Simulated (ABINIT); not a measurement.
# TaRu (Pm-3m) in ABINIT: reference runs

Aim: a first look at TaRu with PBE, on the cell as given and on a disturbed one.

Program: ABINIT 10.8.3 (patched build). These are calculated values, not measurements. Logs are shortened: lines on timing, memory, paths and dates and some standing lists are left out, and cuts for length are marked. The log counts tension as positive stress, the text compression.

**1. The structure**

Symmetry: Pm-3m, No. 221, cubic system. Conventional cell: a = 3.187 Å, b = 3.187 Å, c = 3.187 Å, α = 90.00°, β = 90.00°, γ = 90.00°. Around Ta (site symmetry m-3m) lie 8 Ru at 2.76 Å. Ru (site symmetry m-3m) is surrounded by 8 Ta at 2.76 Å.

**2. Single point, PBE**

Input file run.abi:

```
pp_dirpath "./"
pseudos "Ta.GGA_PBE-JTH.xml, Ru.GGA_PBE-JTH.xml"

acell 6.0225571592 6.0225571592 6.0225571592
rprim
     1.0000000000     0.0000000000     0.0000000000
     0.0000000000     1.0000000000     0.0000000000
     0.0000000000     0.0000000000     1.0000000000
ntypat 2
znucl 73 44
natom 2
typat 1 2
xcart
     1.5935000000     1.5935000000     1.5935000000
     0.0000000000     0.0000000000     0.0000000000 Angstrom

ecut 517.016339 eV
pawecutdg 38.0

kptopt 1
ngkpt 8 8 8
nshiftk 1
shiftk 0.0 0.0 0.0

ixc 11

nband 19
occopt 3
tsmear 0.00183747

nstep 100
tolvrs 1.0e-9

iomode 3
prtwf 0
prtden 0
prteig 0
prtebands 0
```

Potentials or basis: JTH PAW PBE v2.0.

Run with:

```sh
$ abinit run.abi > log 2>&1
```

run.abo:

```text
.Version 10.8.3 of ABINIT
 Symmetries : space group Pm -3 m (#221); Bravais cP (primitive cubic)
================================================================================
 Values of the parameters that define the memory need of the present run
     intxc =       0    ionmov =       0      iscf =      17    lmnmax =      18
     lnmax =       6     mgfft =      24  mpssoang =       3    mqgrid =    3001
     natom =       2  nloc_mem =       2    nspden =       1   nspinor =       1
    nsppol =       1      nsym =      48    n1xccc =       1    ntypat =       2
    occopt =       3   xclevel =       2
       mpw =         882          nfft =       13824          nkpt =          35
 PAW method is used; the additional fine FFT grid is defined by:
   mgfftf=        36    nfftf =     46656
================================================================================
================================================================================

--------------------------------------------------------------------------------
------------- Echo of variables that govern the present computation ------------
--------------------------------------------------------------------------------
 -outvars: echo values of preprocessed input variables --------
            acell      6.0225571592E+00  6.0225571592E+00  6.0225571592E+00 Bohr
              amu      1.80947900E+02  1.01070000E+02
             ecut      1.90000000E+01 Hartree
              ixc          11
         kptrlatt        8    0    0      0    8    0      0    0    8
          kptrlen      4.81804573E+01
            natom           2
            nband          19
            ngfft          24      24      24
          ngfftdg          36      36      36
             nkpt          35
            nstep         100
             nsym          48
           ntypat           2
           occopt           3
        pawecutdg      3.80000000E+01 Hartree
         pawxcdev           0
           prtden           0
        prtebands           0
           prteig           0
            prtwf           0
          spgroup         221
           tolvrs      1.00000000E-09
           tsmear      1.83747000E-03 Hartree
            typat      1  2
           useylm           1
           xangst      1.5935000000E+00  1.5935000000E+00  1.5935000000E+00
                       1.0763733186E-09  1.0763733186E-09  1.0763733186E-09
            xcart      3.0112785816E+00  3.0112785816E+00  3.0112785816E+00
                       2.0340507815E-09  2.0340507815E-09  2.0340507815E-09
             xred      5.0000000034E-01  5.0000000034E-01  5.0000000034E-01
                       3.3773872588E-10  3.3773872588E-10  3.3773872588E-10
            znucl       73.00000   44.00000

================================================================================

 chkinp: Checking input parameters for consistency.

================================================================================
[... 129 lines left out ...]
    2       0.000000000000      0.000000000000      0.000000000000

 cartesian coordinates (angstrom) at end:
    1      1.59350000000000     1.59350000000000     1.59350000000000
    2      0.00000000107637     0.00000000107637     0.00000000107637

 cartesian forces (hartree/bohr) at end:
    1     -0.00000000000000    -0.00000000000000    -0.00000000000000
    2     -0.00000000000000    -0.00000000000000    -0.00000000000000
 frms,max,avg= 0.0000000E+00 0.0000000E+00   0.000E+00  0.000E+00  0.000E+00 h/b

 cartesian forces (eV/Angstrom) at end:
    1     -0.00000000000000    -0.00000000000000    -0.00000000000000
    2     -0.00000000000000    -0.00000000000000    -0.00000000000000
 frms,max,avg= 0.0000000E+00 0.0000000E+00   0.000E+00  0.000E+00  0.000E+00 e/A
 length scales=  6.022557159200  6.022557159200  6.022557159200 bohr
              =  3.186999997847  3.186999997847  3.186999997847 angstroms
 Fermi (or HOMO) energy (hartree) =   0.27601   Average Vxc (hartree)=  -0.46828
 Eigenvalues (hartree) for nkpt=  35  k points:
 kpt#   1, nband= 19, wtk=  0.00195, kpt=  0.0000  0.0000  0.0000 (reduced coord)
  -2.41303   -2.25144   -1.30992   -1.30992   -1.30992   -1.01317   -1.01317   -1.01317
  -0.04737    0.06235    0.06235    0.18992    0.18992    0.18992    0.31188    0.31188
   0.42170    0.42170    0.42170
      occupation numbers for kpt#   1
   2.00000    2.00000    2.00000    2.00000    2.00000    2.00000    2.00000    2.00000
   2.00000    2.00000    2.00000    2.00000    2.00000    2.00000    0.00000    0.00000
   0.00000    0.00000    0.00000
 prteigrs : prtvol=0 or 1, do not print more k-points.

--- !EnergyTerms
iteration_state     : {dtset: 1, }
comment             : Components of total free energy in Hartree
kinetic             :  1.74252301016164E+01
hartree             :  2.38232163277378E+01
xc                  : -1.20354685279121E+01
Ewald energy        : -1.27807570075052E+02
psp_core            :  1.44794911276316E+01
local_psp           : -6.09630343400946E+01
PAW spherical_terms : -9.60510230836239E+00
internal            : -1.54683237694436E+02
'-kT*entropy'       : -9.94872473621231E-04
total_energy        : -1.54684232566909E+02
total_energy_eV     : -4.20917239854132E+03
...

--- !EnergyTermsDC
iteration_state     : {dtset: 1, }
comment             : '"Double-counting" decomposition of free energy'
band_energy         : -2.13894852456490E+01
Ewald energy        : -1.27807570075052E+02
psp_core            :  1.44794911276316E+01
xc_dc               : -2.67930665915247E+01
PAW spherical_terms :  6.82739519636963E+00
internal            : -1.54683235588225E+02
'-kT*entropy'       : -9.94872473621231E-04
total_energy_dc     : -1.54684230460698E+02
total_energy_dc_eV  : -4.20917234122840E+03
...

--- !EnergyTermsWithPAWCore
iteration_state     : {dtset: 1, }
comment             : 'Components of total free energy, including PAW core contributions'
Total energy        : -2.01360273708043E+04
Total energy DC     : -2.01360273686980E+04
Total energy (eV)   : -5.47929218246600E+05
Total energy DC (eV): -5.47929218189287E+05
...

 Cartesian components of stress tensor (hartree/bohr^3)
  sigma(1 1)=  9.67605678E-05  sigma(3 2)=  0.00000000E+00
  sigma(2 2)=  9.67605678E-05  sigma(3 1)=  0.00000000E+00
  sigma(3 3)=  9.67605678E-05  sigma(2 1)=  0.00000000E+00

-Cartesian components of stress tensor (GPa)         [Pressure= -2.8468E+00 GPa]
- sigma(1 1)=  2.84679419E+00  sigma(3 2)=  0.00000000E+00
- sigma(2 2)=  2.84679419E+00  sigma(3 1)=  0.00000000E+00
- sigma(3 3)=  2.84679419E+00  sigma(2 1)=  0.00000000E+00

== END DATASET(S) ==============================================================
================================================================================

 -outvars: echo values of variables after computation  --------
            acell      6.0225571592E+00  6.0225571592E+00  6.0225571592E+00 Bohr
           etotal     -1.5468423046E+02
            fcart     -0.0000000000E+00 -0.0000000000E+00 -0.0000000000E+00
                      -0.0000000000E+00 -0.0000000000E+00 -0.0000000000E+00
           strten      9.6760567753E-05  9.6760567753E-05  9.6760567753E-05
                       0.0000000000E+00  0.0000000000E+00  0.0000000000E+00
           xangst      1.5935000000E+00  1.5935000000E+00  1.5935000000E+00
                       1.0763733186E-09  1.0763733186E-09  1.0763733186E-09
             xred      5.0000000034E-01  5.0000000034E-01  5.0000000034E-01
                       3.3773872588E-10  3.3773872588E-10  3.3773872588E-10
 Calculation completed.
```

Wall time 26 s (1 thread of Arm Neoverse V1, shared host); peak memory 0.11 GiB.

Results:

* Free energy: -4209.1723 eV
* Pressure: -2.8 GPa
* Band gap on the k mesh: none (metal or under the smearing width)
* Valence electrons inside the program's atomic spheres: Ta 10.53; Ru 13.77

Levels at points of the mesh, in eV from the Fermi level:
```csv
k point,band 11,band 12,band 13,band 14,band 15,band 16,band 17,band 18,band 19
"(0.00, 0.00, 0.00)",-5.81,-2.34,-2.34,-2.34,0.98,0.98,3.96,3.96,3.96
"(0.50, 0.00, 0.00)",-3.80,-2.35,-2.35,-2.34,-1.38,-0.02,-0.02,0.78,2.25
"(0.50, 0.50, 0.00)",-4.01,-4.01,-0.36,0.08,0.51,0.51,1.58,4.01,4.22
"(0.50, 0.50, 0.50)",-3.73,-2.90,-2.90,-2.90,-0.28,-0.28,4.18,4.18,6.96
```

**3. Single point, PBE (atoms moved at random, drawn with an rms of 0.05 Å)**

Input file run.abi:

```
# Pseudopotentials
pp_dirpath "./"
pseudos "Ta.GGA_PBE-JTH.xml, Ru.GGA_PBE-JTH.xml"

# Structure
acell 3.187 3.187 3.187 Angstrom
rprim
     1.0000000000     0.0000000000     0.0000000000
     0.0000000000     1.0000000000     0.0000000000
     0.0000000000     0.0000000000     1.0000000000
ntypat 2
znucl 73 44
natom 2
typat 1 2
xred
     0.4842480000     0.4995210000     0.5069700000
    -0.0023460000    -0.0166010000     0.0061690000
chkprim 0
chksymtnons 0
tolsym 1.0e-6

# Plane-wave basis
ecut 517.016339 eV
pawecutdg 38.0

# k points
kptopt 1
ngkpt 8 8 8
nshiftk 1
shiftk 0.0 0.0 0.0

# Exchange and correlation
ixc 11

# Bands and occupations
nband 19
occopt 3
tsmear 0.05 eV

# SCF cycle
nstep 100
tolvrs 1.0e-9

# Output
iomode 3
prtwf 0
prtden 0
prteig 0
prtebands 0
enunit 1
```

Potentials or basis: JTH PAW PBE v2.0.

Run with:

```sh
$ abinit run.abi > log 2>&1
```

Wall time 2.6 min (1 thread of Arm Neoverse V1, shared host); peak memory 0.22 GiB.

It converged, with:

* Free energy: -4209.1636 eV
* Pressure: -2.5 GPa
* Largest force: 0.264 eV/Å
* Band gap on the k mesh: none (metal or under the smearing width)
* Valence electrons inside the program's atomic spheres: Ta 10.51; Ru 13.74

Forces in eV/Å, atoms in the order of the input:
```
Ta   0.170 -0.201 -0.010
Ru  -0.170  0.201  0.010
```

Stress tensor (GPa, compression positive):
```
-2.57 -0.12 -0.01
-0.12 -2.67  0.01
-0.01  0.01 -2.30
```

Levels at points of the mesh, in eV from the Fermi level:
```csv
k point,band 11,band 12,band 13,band 14,band 15,band 16,band 17,band 18
"(0.00, 0.00, 0.00)",-5.80,-2.35,-2.33,-2.33,0.95,0.98,3.95,3.95
"(0.50, 0.00, 0.00)",-3.84,-2.57,-2.36,-2.06,-1.42,0.01,0.02,0.77
"(0.00, 0.50, 0.00)",-3.84,-2.53,-2.35,-2.10,-1.42,0.00,0.01,0.77
"(0.50, 0.50, 0.00)",-4.02,-4.01,-0.36,0.03,0.52,0.56,1.63,4.01
"(0.00, 0.00, 0.50)",-3.82,-2.66,-2.36,-2.00,-1.43,0.02,0.05,0.78
"(0.50, 0.00, 0.50)",-4.00,-4.00,-0.36,0.05,0.51,0.55,1.59,4.01
"(0.00, 0.50, 0.50)",-4.00,-4.00,-0.36,0.05,0.50,0.56,1.60,4.06
"(0.50, 0.50, 0.50)",-3.73,-2.90,-2.89,-2.88,-0.28,-0.28,4.19,4.19
```
